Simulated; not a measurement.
Varying the input for PtRh

All trials start from this input:

```yaml
crystal:
  lattice:
    - [1.370260657, 0.7911203592, 4.4762400203]
    - [-1.370260657, 0.7911203592, 4.4762400203]
    - [0.0, -1.5822407183, 4.4762400203]
  atoms:
    - { symbol: Rh, position: [0.5, 0.5, 0.5] }
    - { symbol: Pt, position: [0.0, 0.0, 0.0] }
basis:
  ecutwfc: 420
kpoints:
  mp_grid: { grid: [6, 6, 6] }
hamiltonian:
  xc: pbe
scf:
  occupations: { method: gaussian, width: 0.1 }
output:
  forces: true
  stress: true
  eigenvalues: true
```

Command:

```bash
dft run input.yaml --threads 1 --pin off --max-ram 1331MiB --backend cpu --events-out ev --progress --plain --runs-dir out
```

The run converges in 8 SCF iterations on 32 irreducible k-points: pressure 4.77 GPa, no gap.

These settings were drawn at random to show what each does; none of the numbers is a converged property of the crystal. Each trial's input is given as a difference from the reference's; energies are extrapolated to zero smearing where there is one, and pressure is positive in compression. Charged cells sit in a uniform background, and their pressures hang on that convention.

Trial 1:

```diff
+total_charge: 0.25
 basis:
-  ecutwfc: 420
+  ecutwfc: 35.0
 hamiltonian:
+  dispersion: rvv10
 scf:
+  max_iter: 61
+relax:
+  adjacent_minimum: "off"
+  f_tol: 0.05
+  max_steps: 5
+  cell: { p_target: 60 }
```

The program refuses the input:

```text
Error: inconsistent input (hamiltonian.dispersion, hamiltonian.xc): `dispersion: rvv10` has no transferable b for PBE exchange — Sabatini et al. (2013) fitted b=6.3 to rPW86, and the PBE refits of Peng & Perdew (2017) are task-dependent (b=6.6 S22 / b=10.0 layered). Use `xc: {exchange: rpw86 …
```

Next try, with these keys changed back:

```diff
 hamiltonian:
-  dispersion: rvv10
```

The program refuses the input:

```text
Error: inconsistent input (basis.ecutwfc, kpoints): the smallest per-k basis holds n_pw = 11 plane waves (k-point 2, counted from 0 among those solved) but the deck needs at least 19 band(s) per channel, and no run solves more bands than the smallest per-k basis has plane waves …
```

Next try, with these keys changed back:

```diff
 basis:
-  ecutwfc: 35.0
+  ecutwfc: 420
```

The run stops unconverged after 37 SCF iterations:

```text
Error: variable-cell relaxation did not converge after 6 `relax_step` rows, as none of its last 1 fresh-basis SCF(s) at a relaxed cell met both thresholds with a finite energy. The last misses `relax.cell.stress_tol`: largest allowed force component 2.10e-30 eV/Å (`relax.f_tol` 5.00e-2 eV/Å) …
```

Next try, with these keys changed back:

```diff
-relax:
-  adjacent_minimum: "off"
-  f_tol: 0.05
-  max_steps: 5
-  cell: { p_target: 60 }
```

The run converges in 7 SCF iterations on 32 irreducible k-points: pressure 3.90 GPa (with the neutralising background of the charged cell), no gap.

Trial 2:

```diff
 basis:
-  ecutwfc: 420
+  ecutwfc: "23 Ry"
 kpoints:
-  mp_grid: { grid: [6, 6, 6] }
+  mp_grid: { grid: [6, 1, 1], shift: [0.26, 0.24, 0.02] }
 hamiltonian:
+  hubbard: { sites: [{ species: Pt, l: d, u: 5.2, j: 0.97 }] }
 scf:
-  occupations: { method: gaussian, width: 0.1 }
+  occupations: { method: fermi_dirac }
 output:
+  dos: { projected: true }
```

The run converges in 9 SCF iterations on 6 irreducible k-points: pressure -7.74 GPa, no gap. It warns that the cutoff lies under the recommended one, 420 eV for these potentials; that the count of filled bands differs between k-points; that the mesh lowers the symmetry. Under a U the state reached may not be the lowest.

Trial 3:

```diff
 crystal:
+  symmetry: { time_reversal: false }
 basis:
-  ecutwfc: 420
+  ecutwfc: 260
 hamiltonian:
+  hubbard: { sites: [{ species: Rh, l: d, u_eff: 0.55 }], projectors: atomic }
 scf:
-  occupations: { method: gaussian, width: 0.1 }
+  occupations: { method: fermi_dirac, width: "0.01 Ry" }
```

The program refuses the input:

```text
Error: inconsistent input (crystal.symmetry.time_reversal, crystal.symmetry.detect): time_reversal: false is refused where crystal.symmetry.detect is not typed false — with detection left on, false cannot take time reversal from the run: detection, or the section that takes its place, decides whether it is kept …
```

Next try, with these keys changed back:

```diff
 crystal:
-  symmetry: { time_reversal: false }
```

The run converges in 10 SCF iterations on 32 irreducible k-points: pressure 9.77 GPa, no gap. It warns that the cutoff lies under the recommended one, 420 eV for these potentials; that the count of filled bands differs between k-points.

Trial 4:

```diff
+total_charge: 0.5
-basis:
-  ecutwfc: 420
+basis: {}
```

The run converges in 7 SCF iterations on 32 irreducible k-points: pressure 3.11 GPa (with the neutralising background of the charged cell), no gap.

Trial 5:

```diff
 basis:
-  ecutwfc: 420
+  ecutwfc: 490
 scf:
-  occupations: { method: gaussian, width: 0.1 }
+  occupations: { method: tetrahedron }
 output:
-  forces: true
-  stress: true
+  forces: false
+  stress: false
```

The run converges in 7 SCF iterations on 32 irreducible k-points: energy 14.1 meV per atom below the reference, no gap. It warns that the printed bands weren't solved further after the SCF.